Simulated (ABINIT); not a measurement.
Runs of ABINIT 10.8.3 (patched build) on CaF2 (Fluorite). The structure is cubic, space group Fm-3m (No. 225). The conventional cell has a = 5.462 Å, b = 5.462 Å, c = 5.462 Å, α = 90.00°, β = 90.00°, γ = 90.00°. Around Ca (site symmetry m-3m) lie 8 F at 2.37 Å. F (site symmetry -43m) has 4 Ca at 2.37 Å as nearest neighbours. 

```csv
task,level,potentials or basis,k mesh,cutoff (eV),fine-grid cutoff,mesh quality,gap on the mesh (eV),pressure (GPa)
band structure,revPBE,JTH PAW PBE v2.0,8 × 8 × 8,626,1224.51 eV,not flagged,7.58,(b)
band structure,SOGGA,JTH PAW PBE v2.0,8 × 8 × 8,626,1224.51 eV,not flagged,(c),(a)
band structure,PBEsol,PseudoDojo NC SR PBEsol v0.4 stringent,8 × 8 × 8,1143,-,not flagged,7.14,-2.1
single point,PBE,JTH PAW PBE v2.0,3 × 3 × 3,626,1224.51 eV,coarse,7.44,2.0
```

Alike in all rows: no spin polarisation; cell as given; smearing fermi-dirac 0.05 eV.

Question: Estimate the missing entries.

Answer: (a) -2.2; (b) 5.1; (c) 7.09.

Caveats: some runs use coarse meshes; the PAW data sets were made with another functional, which shifts forces and pressure a little (some runs); an odd mesh through Γ misses points on the zone boundary, where band edges often lie (some runs).

Wall times with 3 atoms in the input: PBE single point, 5.9 s; SOGGA band structure, 60 s; revPBE band structure, 67 s; PBEsol band structure, 3 min. They ran on one thread of Arm Neoverse V2. Launch command: `abinit run.abi > log 2>&1`. Each time covers all that its run computed. The hosts were shared with other jobs, which can slow a run.
